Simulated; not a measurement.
The system is TiNi.

```xyz
2
Lattice="2.7358 0.0000 0.0000 0.0000 2.7358 0.0000 0.0000 0.0000 3.5814" Properties=species:S:1:pos:R:3 pbc="T T T"
Ni    0.0000    0.0000    0.0000
Ti    1.3679    1.3679    1.7907
```

The cell comes from a database or a generator and needn't be the stable form of this composition.

Base run:

```yaml
Program: an electronic-structure code
Functional: PBE
Potentials_or_basis: built-in PAW
Cutoff: "420 eV (not typed: the program's choice for these potentials)"
k_mesh: 8 × 8 × 6
Occupations: fermi-dirac, width 0.05 eV
Spin: collinear spin, ferromagnetic start
Starting_moments: "[0.25, 0.25] μB"
Fixed_moment: 0.5 μB
```

Its results: pressure 1.0 GPa; site moments Ni +0.14; Ti +0.29 μB.

**Question.** The run is repeated on the same cell with these changes: fixed moment from 0.5 μB to 1 μB; moments at the start from [0.25, 0.25] to [0.5, 0.5]. What comes out?

**Answer.** Pressure 1.9 GPa; site moments Ni +0.30; Ti +0.54 μB.

Caveats: the total moment is fixed, so each spin has its own Fermi level; the thresholds are loose for stress.

Timing: of two timed runs behind this (PBE single point; inputs of 2 atoms), the shorter took 2.5 s of wall time and the longer 2.8 s, on 2 threads of Arm Neoverse V2. The hosts were shared, and the program was a development build.
